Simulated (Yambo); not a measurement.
BeSe:

```
Se Be
1.0
     0.00000    2.53500    2.53500
     2.53500    0.00000    2.53500
     2.53500    2.53500    0.00000
Se Be
1 1
Direct
  0.75000 0.75000 0.75000
  0.00000 0.00000 0.00000
```

Base run:

- Program: Yambo 5.3.0
- Functional: PBE
- Potentials or basis: PseudoDojo 0.4.1 SR PBE standard
- Cutoff: 1197 eV
- Density cutoff: 4789 eV
- k mesh: 18 × 18 × 18
- Occupations: fixed
- Spin: no spin polarisation

Its results: band gap on the k mesh, mean-field level 2.54 eV, indirect (least direct gap 4.70 eV).

**Question.** The run is repeated on the same cell with these changes: functional from PBE to PBEsol; potentials or basis from PseudoDojo 0.4.1 SR PBE standard to PseudoDojo 0.4.1 SR PBEsol standard. What comes out?

**Answer.** Band gap on the k mesh, mean-field level 2.39 eV, indirect (least direct gap 4.55 eV).

A k mesh can miss the band edges.

Cost: of two timed runs behind this (inputs of 2 atoms), the shorter took 14 s of wall time and the longer 33 s, on one thread of Arm Neoverse V1 or Intel Xeon at 2.5 GHz (Skylake/Cascade Lake). The hosts were shared with other jobs. The ground-state runs before Yambo's aren't counted.
